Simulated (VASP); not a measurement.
A run of VASP 6.6.1:

INCAR

```
  PREC = Accurate
  ENCUT = 520
  EDIFF = 1E-6
  ISMEAR = 0
  SIGMA = 0.02
  LREAL = F
  LASPH = T
  NELM = 100
  ALGO = Fast
  ISIF = 2
  LWAVE = F
  LCHARG = T
  LELF = T
  LVHAR = T
  NBANDS = 24
```

KPOINTS

```
regular mesh
0
Gamma
  9 9 6
```

File POSCAR:

```
BaO
1.0
    4.4481736484      0.0000000000      0.0000000000
   -2.2240868242      3.8522313800      0.0000000000
    0.0000000000      0.0000000000      5.4599519773
Ba O
2 2
Direct
    0.6666666667      0.3333333333      0.4375743965
    0.3333333333      0.6666666667      0.9375743965
    0.6666666667      0.3333333333      0.9374256035
    0.3333333333      0.6666666667      0.4374256035
```

Potentials or basis: VASP PAW LDA potentials, release 64 (Ba_sv, O).

Launch:

```bash
$ cat potpaw_LDA.64/Ba_sv/POTCAR potpaw_LDA.64/O/POTCAR > POTCAR
$ mpirun -np 1 vasp_std > vasp.out
```

Hardware: 1 thread of Intel(R) Xeon(R) 6975P-C (Granite Rapids), on a shared host.

Q: How long does it take, and how much memory?

A: Run time: 68 s on 1 thread of Intel(R) Xeon(R) 6975P-C (Granite Rapids), on a shared host, peak memory 0.24 GiB. Counts: scf iterations 19, k points 48.
